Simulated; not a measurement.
The system is SnS.

```xyz
4
Lattice="2.0740 -5.7400 0.0000 2.0740 5.7400 0.0000 0.0000 0.0000 4.1770" Properties=species:S:1:pos:R:3 pbc="T T T"
Sn    2.0740    4.3624    3.1327
Sn    2.0740   -4.3624    1.0442
S     2.0740    1.7335    3.1327
S     2.0740   -1.7335    1.0442
```

Measurements of this composition are mostly on another form, of space group No. 62.

* Program: an electronic-structure code
* Task: relaxation of cell and atoms
* Functional: BLYP
* Potentials or basis: built-in PAW
* Cutoff: 420 eV (not typed: the program's choice for these potentials)
* k mesh: 7 × 7 × 7
* Occupations: fermi-dirac, width 0.05 eV
* Spin: no spin polarisation

At the start: volume 24.86 Å³/atom.

Question: How do energy, volume and symmetry change on relaxing?

Answer: It ends after 21 steps and the volume is 39.46 Å³/atom (+58.7 %); space group Cmcm (No. 63, to 0.05 Å).

Step by step:
```csv
step,energy change (eV),largest force (eV/Å),volume (Å³)
1,0.0000,0.3739,99.45
2,-0.1607,0.0521,108.02
3,-0.2046,0.0101,114.08
4,-0.2176,0.0399,117.43
5,-0.2212,0.0060,119.41
6,-0.2219,0.0054,120.97
7,-0.2315,0.0012,120.97
8,-0.2347,0.0083,123.63
9,-0.2384,0.0660,128.56
10,-0.2405,0.0224,131.14
11,-0.2421,0.0468,136.54
12,-0.2419,0.0324,140.34
13,-0.2425,0.0157,138.53
14,-0.2425,0.0066,139.19
15,-0.2477,0.0032,139.19
16,-0.2500,0.0240,143.61
17,-0.2521,0.0159,148.97
18,-0.2534,0.0451,153.44
19,-0.2536,0.0063,158.58
20,-0.2538,0.0019,157.85
21,-0.2577,0.0055,157.85
```

Final structure:
```yaml
crystal:
  lattice:
    - [2.12652, -8.72534, 0.00000]
    - [2.12652, 8.72534, 0.00000]
    - [0.00000, 0.00000, 4.25371]
  atoms:
    - { symbol: Sn, position: [0.16886, 0.83114, 0.75000] }
    - { symbol: Sn, position: [0.83114, 0.16886, 0.25000] }
    - { symbol: S, position: [0.31823, 0.68177, 0.75000] }
    - { symbol: S, position: [0.68177, 0.31823, 0.25000] }
```

Caveat: the volume moved by over 15 %; the plane-wave basis is chosen anew once the cell has moved, so the energies of steps on either side of that aren't comparable; the volume moved by +59 % from the deposited cell, more than functionals usually miss; the PAW data sets come from PBE, with cores solved anew for the run's functional, which leaves a small shift of forces and pressure.

The BLYP cell relaxation behind this (4 atoms in its input) took 82 s (wall time) on 2 threads of Intel Xeon Platinum 8375C (Ice Lake), with a peak memory of 0.67 GiB. Launch command: `dft run input.yaml --threads 2 --pin off --max-ram 5632MiB --backend cpu --events-out ev --progress --plain --runs-dir out`. The host was shared with other jobs. The program was a development build.
